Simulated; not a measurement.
# NaCrO2 (R-3m): from the first guess to the electronic structure, part 2 of 2

What volume does NaCrO2 (R-3m) take, and is it a metal or an insulator at this level? The pressure is brought towards zero step by step, and the electronic structure follows.

DFT PBE, scalar-relativistic, plane waves, PAW. The steps go on from the part before. Spin polarisation is switched off on purpose; where the compound carries moments, volume, stiffness and gap are then not the real material's.

**4. Bands and density of states at the final cell**

input.yaml

```yaml
crystal:
  lattice:
    - [1.4223179275, 0.8211756383, 5.5339715473]
    - [-1.4223179275, 0.8211756383, 5.5339715473]
    - [0.0, -1.6423512766, 5.5339715473]
  atoms:
    - { symbol: Na, position: [0.5, 0.5, 0.5] }
    - { symbol: Cr, position: [0.0, 0.0, 0.0] }
    - { symbol: O, position: [0.2644916133, 0.2644916133, 0.2644916133] }
    - { symbol: O, position: [0.7355083867, 0.7355083867, 0.7355083867] }
basis:
  ecutwfc: 420
  ecutrho_ratio: 4
kpoints:
  mp_grid: { grid: [14, 14, 14] }
  band_path:
    path:
      - [[0.0, 0.0, 0.0], [0.5, 0.5, 0.5], [0.81865398, 0.18134602, 0.5]]
      - [[0.5, -0.18134602, 0.18134602], [0.5, 0.0, 0.0], [0.0, 0.0, 0.0], [0.34067301, -0.34067301, 0.0]]
      - [[0.65932699, 0.0, 0.34067301], [0.5, 0.0, 0.5], [0.0, 0.0, 0.0]]
    npoints: 14
hamiltonian:
  xc: pbe
scf:
  occupations: { method: gaussian, width: 0.05 }
  n_extra_bands: 15
output:
  forces: true
  stress: true
  eigenvalues: true
  populations: true
  dos: { projected: true, de: 0.02, nscf_kmesh: { grid: [21, 21, 21] } }
  bader: true
```

Started as:

```bash
dft run input.yaml --threads 1 --pin off --max-ram 2560MiB --backend cpu --events-out ev --progress --plain --runs-dir out
```

Log:

```text
Warning: RAYON_NUM_THREADS=1 ignored (pool sized by the plan → 1); use --threads N
basis.fft_grid_basis auto: the FFT boxes are laid along the combinations [[1, 0, -1], [0, 1, -1], [0, 0, 1]] of the cell's own vectors, 2.845, 2.845 and 5.773 Å long. The dense box has 20×20×40 points. Along the cell's own vectors, as sized, it would have 40×40×40, 4.00 times as many. Of the 12 symmetry operations that the crystal satisfies within crystal.symmetry.tolerance (time reversal apart; of a slab, those that keep its plane) the dense box along the cell's own vectors carries 12, and the one as laid loses 8 of those. basis.fft_grid_basis: typed keeps the cell's own vectors: state it where this run's energies or levels are differenced outside the engine with another run's, or held beside a run that keeps those vectors.
scf.n_extra_bands = 15 over 18 filled bands (N_el = 35.0): the run solves 33 bands
Engine: dft, x86_64-unknown-linux-gnu
Pseudopotentials: kind: paw
Pseudopotential: Na, paw, valence charge 9, recommended cutoff 420 eV (normal), Na.paw
Pseudopotential: Cr, paw, valence charge 14, recommended cutoff 420 eV (normal), Cr.paw
Pseudopotential: O, paw, valence charge 6, recommended cutoff 420 eV (normal), O.paw
Functional definition: PBE
  parameter kappa = 0.804
  parameter beta = 0.06672455060314922
  exchange = pbe_x(kappa = kappa, mu = beta*pi^2/3)
  correlation = pbe_c(beta = beta)
Crystal: 4 atoms, lattice volume = 38.781 Å³
Basis set: ecut = 420 eV, 757 PW (Γ), FFT grids on a1−a3, a2−a3, a3, exchange–correlation on 40×40×80 points (8 copies of the dense FFT grid, shifted against one another)
Bands: 33, of which v1, the nominal top of the filled ones, is band 18 counted from 1 (17 counted from 0)
Symmetry: 12 space group operations
Space group: R-3m (ITA 166), of the structure as read, at distance tolerance 3.4e-5 Å
k-points: 288 of 2744
Non-local potential: Na, projectors of the file, l = 0: 3, l = 1: 2, l = 2: 1
Non-local potential: Cr, projectors of the file, l = 0: 3, l = 1: 2, l = 2: 3, l = 3: 1
Non-local potential: O, projectors of the file, l = 0: 2, l = 1: 2, l = 2: 1
PAW form: soft (Blöchl's): semilocal exchange-correlation on the pseudo side does not see the compensation charge
PAW one-centre angular grid: Na, 110 points (default); XC on 64 Gauss nodes
PAW one-centre angular grid: Cr, 590 points (default); XC on 64 Gauss nodes
PAW one-centre angular grid: O, 110 points (default); XC on 64 Gauss nodes
Initial density: superposition of atomic densities (neutral atoms: chi_scale 0, normalization atom), corrected by the library's trained network
Initial wavefunctions: pseudopotential atomic-orbital guess
Functional: x = pbe(κ = 0.804, μ = 0.2195149727645171), c = pbe(β = 0.06672455060314922)
SCF iter   1: F=—  HF=-6000.546115 eV  |F-HF|=—  |Δ(HF+E_count)|=         —  Δρ=3.23e-3  dr2=3.57e-3  ethr=1.77e-3  ⟨swp⟩=5.7  Hψ=40643  notcnv=0  defer=347
preconditioner: auto → LDOS  [metal: Δε(μ)=0.010 eV  Ē_g=23.549 eV  σ=0.050 eV  W_gap=0.11  n_scr=16 (ndim 8)  ℏωp=29.8 eV  f_vac=0.045  D(μ)=3.14/eV (n_scr^D=36)  β→1.0]
SCF iter   2: F=—  HF=-6000.549196 eV  |F-HF|=—  |Δ(HF+E_count)|=   3.08e-3  Δρ=4.24e-3  dr2=3.10e-3  ethr=1.02e-5  ⟨swp⟩=2.0  Hψ=15327  notcnv=0  defer=2624
SCF iter   3: F=—  HF=-6000.548344 eV  |F-HF|=—  |Δ(HF+E_count)|=   8.52e-4  Δρ=1.60e-3  dr2=4.11e-4  ethr=8.87e-6  ⟨swp⟩=2.2  Hψ=11419  notcnv=0  defer=2624
SCF iter   4: F=—  HF=-6000.548225 eV  |F-HF|=—  |Δ(HF+E_count)|=   1.19e-4  Δρ=3.23e-4  dr2=3.99e-5  ethr=1.17e-6  ⟨swp⟩=1.0  Hψ=6579  notcnv=0  defer=2624
SCF iter   5: F=—  HF=-6000.548149 eV  |F-HF|=—  |Δ(HF+E_count)|=   7.58e-5  Δρ=1.00e-4  dr2=3.47e-6  ethr=1.14e-7  ⟨swp⟩=2.2  Hψ=8645  notcnv=0  defer=2624
SCF iter   6: F=-6000.548149 eV  HF=-6000.548149 eV  |F-HF|=4.68e-8  |Δ(HF+E_count)|=   5.61e-7  Δρ=1.93e-5  dr2=7.97e-8  ethr=2.86e-10  ⟨swp⟩=7.2  Hψ=50200  notcnv=0
SCF 1 converged in 6 iterations: F = -6000.548149 eV  dr2 = 7.97e-8
NSCF: frozen V_eff on 101 k-points
NSCF: frozen V_eff on 891 k-points
SCF converged after 6 iterations
Free energy (F): -6000.548149 eV
Harris-Foulkes:  -6000.548149 eV  (|F-HF|=4.68e-8)
Internal energy: -6000.544153 eV  (E = F + TS)
E sigma→0 (E₀):  -6000.546151 eV
Entropy (-TS):   -0.003995 eV (-0.999 meV/atom)
Fermi energy:    12.049581 eV
--- Per-component energies (eV) ---
  E_band       = -381.243323
  E_kinetic    = 814.903118
  E_local      = -3244.797607  (includes V_loc(G=0)·N_el)
  E_nonlocal   = 289.935444
  E_hartree    = 1261.802585
  E_xc         = -327.074456
  E_vxc        = -417.787033  (∫ρ·V_xc dr)
  E_paw        = -1772.637163  (= ΣΔE_a)
  E_vpaw       = -347.110081  (= ΣTr[D̂ρ^β])
  E_aug_tail   = 0.004983  (compensation charges beyond the density's cutoff)
  E_ewald      = -3022.681058
  E_smearing   = -0.003995  (= −TS)
  E_closure    = 0.000000  (closes the sum)
  Σ components = -6000.548149   (vs F -6000.548149, Δ=0.00e0)
--- Forces (eV/Å), atoms counted from 1 ---
  atom   1  Na     0.00000000     0.00000000     0.00000000
  atom   2  Cr     0.00000000     0.00000000    -0.00000000
  atom   3  O      0.00000000     0.00000000     0.00006094
  atom   4  O     -0.00000000     0.00000000    -0.00006094
  max |Σ_I F_I| component: 6.78e-21 eV/Å
--- Stress (GPa, compression-positive) ---
       -0.016125       0.000000       0.000000
        0.000000      -0.016125       0.000000
        0.000000       0.000000       0.027797
  P = ⅓ Tr σ = -0.0015 GPa (-0.015 kbar)
--- Band table (eV; the first three rows and the last of 288) ---
  k-point 0: bands = ["-60.5805", "-40.2204", "-31.8583", "-31.8583", "-31.8500", "-12.2065", "-12.0150", "-12.0150", "-8.4482", "-7.0890", "4.3355", "6.6637", "6.6637", "8.1714", "9.0852", "9.0852", "11.3312", "11.3312", "11.7718", "14.1937", "14.1937", "14.9749", "19.4583", "20.4741", "27.4091", "28.3641", "29.9821", "29.9821", "30.1243", "30.1243", "34.1112", "34.1112", "34.1348"]
  k-point 1: bands = ["-60.5787", "-40.2182", "-31.8724", "-31.8614", "-31.8472", "-12.1987", "-12.0365", "-12.0188", "-8.3840", "-7.0921", "4.4300", "6.4930", "6.6909", "8.2814", "8.7371", "8.9620", "11.3639", "11.4434", "11.8089", "14.0865", "14.1894", "15.2163", "19.7268", "20.5680", "27.0706", "28.2583", "29.3857", "29.9305", "30.0884", "30.1532", "33.2109", "34.2243", "34.8919"]
  k-point 2: bands = ["-60.5738", "-40.2121", "-31.9116", "-31.8701", "-31.8393", "-12.1770", "-12.0955", "-12.0296", "-8.2039", "-7.0983", "4.6960", "6.1470", "6.7601", "7.9241", "8.4330", "8.6824", "11.3448", "11.6933", "11.9513", "13.8565", "14.1881", "15.8545", "20.3025", "20.8992", "26.2415", "27.6035", "28.6053", "29.7025", "30.0574", "30.5535", "31.6703", "34.4782", "35.1785"]
  k-point 287: bands = ["-60.5805", "-40.2204", "-31.8583", "-31.8583", "-31.8499", "-12.2319", "-12.0150", "-12.0150", "-8.1867", "-7.3644", "5.0229", "6.6867", "6.6867", "6.9683", "9.0333", "9.0333", "11.3357", "11.3357", "12.0441", "14.2322", "14.2322", "16.6010", "17.7261", "20.5854", "26.2428", "29.2626", "29.2626", "31.8392", "31.8392", "32.4626", "32.5237", "32.5237", "34.1381"]
--- Löwdin populations: 4 sites ---
  site symbol       q [e]
     0     Na      8.2492
     1     Cr     12.9969
     2      O      6.8097
     3      O      6.8097
  spilling = 0.003845 (of n_electrons = 35.000000)
--- Bader charges: 4 sites ---
  site symbol  charge [e]  shift [e]
     0     Na      0.8454     0.0007
     1     Cr      1.6392     0.0013
     2      O     -1.2423     0.0003
     3      O     -1.2423     0.0003
  estimated error of the sums over rays = 5.0e-4 e
```

Run time: 74 s. Hardware: 1 thread of Intel Xeon Platinum 8223CL at 3.00GHz (Skylake/Cascade Lake), shared host; peak memory 0.89 GiB.

Result: volume 9.695 Å³/atom, pressure 0.00 GPa, a metal on this mesh.

Band energies at the corners of the path (eV from the Fermi level), the three nearest on each side:

| point | filled | empty |
| --- | --- | --- |
| Γ | -0.72 -0.72 -0.28 | 2.14 2.14 2.92 |
| T | -0.71 -0.71 -0.01 | 2.18 2.18 4.55 |
| H2 | -5.19 -4.85 -0.10 | 0.10 0.23 2.24 |
| H0 | -5.19 -4.85 -0.10 | 0.10 0.23 2.24 |
| L | -4.69 -3.95 -1.26 | 0.32 0.67 2.34 |
| S0 | -5.22 -4.88 -0.08 | 0.15 0.18 2.24 |
| S2 | -5.22 -4.88 -0.08 | 0.15 0.18 2.24 |
| F | -4.47 -3.95 -1.41 | 0.32 0.66 2.40 |

Bands that cross the Fermi level on the path (counted from 0), with the number of crossings: 17: 4, 18: 4.

States per cell in windows of 1 eV (zero at the Fermi level), total and by projection:

| from | to | total | O 2p | Cr 3d | Na 3s |
| --- | --- | --- | --- | --- | --- |
| -7 | -6 | 3.09 | 2.33 | 0.53 | 0.06 |
| -6 | -5 | 3.94 | 2.90 | 0.91 | 0.02 |
| -5 | -4 | 2.59 | 2.28 | 0.21 | 0.02 |
| -4 | -3 | 1.60 | 1.47 | 0.10 | 0.01 |
| -3 | -2 | 0.02 | 0.02 | 0.00 | 0.00 |
| -2 | -1 | 0.34 | 0.05 | 0.28 | 0.00 |
| -1 | 0 | 2.48 | 0.37 | 2.05 | 0.02 |
| 0 | 1 | 3.18 | 0.39 | 2.71 | 0.03 |
| 1 | 2 | 0.81 | 0.16 | 0.55 | 0.03 |
| 2 | 3 | 3.19 | 0.84 | 2.12 | 0.02 |
| 3 | 4 | 0.08 | 0.01 | 0.00 | 0.04 |
| 4 | 5 | 0.22 | 0.04 | 0.01 | 0.11 |
| 5 | 6 | 0.42 | 0.07 | 0.01 | 0.25 |

The projection uses the shells of the potentials' files: it has no valence p orbitals on Na, Cr, so such weight is missing from the shares.

**5. What came out**

The summary covers parts 1 to 2. Changes of volume or cell count from the first structure of part 1.

```
                 quantity                                                                        value
              space group                                                               R-3m (No. 166)
        conventional cell  a = 2.845 Å, b = 2.845 Å, c = 16.602 Å, α = 90.00°, β = 90.00°, γ = 120.00°
                   volume                                                                9.695 Å³/atom
                 pressure                                                                     0.00 GPa
                      gap                                                                 none (metal)
states at the Fermi level                                                          3.3 per eV per cell
            Bader charges                                                Na +0.85; Cr +1.64; O -1.24 e
```

In words: From the first run shown, the volume went from 10.18 to 9.70 Å³/atom (-4.7 %) in one relaxation, where the pressure is zero within 0.01 GPa. Bands cross the Fermi level, so it is a metal at this level; the largest share of the states at the Fermi level is Cr 3d (83 % of the projected weight). The Bader partition leaves Cr most positive, at +1.64 e. Measured lattice constant a of NaCrO2: 2.97247 Å (300 K; powder; quoted in “Thermal Expansion in Layered NaxMO2”, 2018, pmc:5838218). This calculation gives 2.845 Å (-4.3 %). The calculation is for 0 K without zero-point motion. Against the measured lattice constant c of NaCrO2, 15.9654 Å (300 K; powder; quoted in “Thermal Expansion in Layered NaxMO2”, 2018, pmc:5838218), the calculated 16.602 Å is off by +4.0 %. Spin polarisation wasn't allowed in this run.
